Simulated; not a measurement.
H2O on a (101) slab of TaN (P-6m2 (No. 187)), 8 planes, outer planes N (top) and Ta (bottom), 1 a cell of 45.6 Å², relaxed and still whole (its atoms last):

```xyz
35
Lattice="5.9004 0.0000 0.0000 -2.9502 7.7265 0.0000 0.0000 0.0000 25.6348" Properties=species:S:1:pos:R:3 pbc="T T T"
Ta   -1.4751    7.2030    8.0000
Ta    0.0000    3.3397    8.0000
Ta    1.4751    7.2030    8.0000
Ta    2.9502    3.3397    8.0000
N     2.9502    5.5529    8.3194
N     4.4253    1.6897    8.3194
N     0.0000    5.5529    8.3194
N     1.4751    1.6897    8.3194
Ta   -1.4751    5.0294    9.9164
Ta    0.0000    1.1661    9.9164
Ta    1.4751    5.0294    9.9164
Ta    2.9502    1.1661    9.9164
N     2.9502    3.3794   10.2358
N     1.4751    7.2426   10.2358
N     0.0000    3.3794   10.2358
N    -1.4751    7.2426   10.2358
Ta    4.4252    2.8721   11.8565
Ta    2.9460    6.7335   11.8402
Ta    1.4747    2.8682   11.8566
Ta    0.0066    6.7355   11.8460
N     2.9581    1.2073   12.1709
N     1.4755    5.0724   12.1521
N    -0.0068    1.2075   12.1684
N    -1.4742    5.0692   12.1515
Ta    4.4291    0.6578   13.7520
Ta    2.9403    4.5203   13.7300
Ta    1.4710    0.5825   13.7116
Ta    0.0075    4.5211   13.7341
N    -0.0107    6.8640   13.9898
N     1.4737    3.0664   14.0054
N     2.9542    6.8619   13.9753
N     4.4248    3.0665   14.0280
O     4.4060    1.1219   15.9998
H     4.2835    2.0845   15.7697
H     3.5884    0.8138   16.4323
```

The calculation used an electronic-structure code, DFT PBE, scalar-relativistic, plane waves, PAW. Settings: cutoff 420 eV, Γ-centred mesh 4×3×1 on the computed 35-atom cell, Gaussian smearing of 0.10 eV; no spin polarisation. The cell repeats along c with a dipole correction in the vacuum.

It binds with 0.77 eV a molecule against the clean slab and the free molecule (no zero-point or thermal terms); its shortest contact is H–N 2.00 Å. Take first-order desorption with no barrier to adsorption, no reaction on the face and an assumed prefactor of 10^13 s⁻¹.

(1) How long does a molecule stay at 300 K?

(2) Where does its peak lie in a desorption experiment heated at 1 K/s?

(3) Is this physisorption or chemisorption?

The molecule may also break up before it leaves, which wasn't tried.

This functional has no dispersion correction, so weak binding is underestimated.

## Answers

(1) τ = ν⁻¹·exp(E/k_BT) with k_BT = 0.0259 eV: E/k_BT = 29.8, so τ ≈ 9×10^-1 s. It leaves within a purge of seconds.

(2) The peak obeys E/(k_B·T_p²) = (ν/β)·exp(−E/k_BT_p). Solving gives T_p ≈ 278 K (E/k_BT_p = 32.1). An error of 0.1 eV in E moves it by about 36 K, and larger molecules have larger prefactors, which lowers it.

(3) The tightest contact, O–Ta 2.30 Å, is 0.97 times the sum of covalent radii, and deformation and lateral interaction add up to +0.06 eV. This is chemisorption.

The reference crystal is a form of TaN, which isn't its usual structure.

Wall time of the runs, where recorded: PBE single point (3 runs, 3 to 35 atoms), 2.4 to 56 s each on 4 threads; PBE cell relaxation (2 atoms), 59 s on one thread; PBE relaxation (4 runs, 3 to 35 atoms), 45 s to 27 min each on 1 to 4 threads. They ran on Arm Neoverse V2 (where recorded). Launch command of the longest: `dft run input.yaml --threads 4 --pin off --max-ram 10240MiB --backend cpu --events-out ev --progress --plain --runs-dir out`. The times give a sense of scale, and aren't a controlled comparison. Some hosts were shared, so the times are rough. The program was a development build.
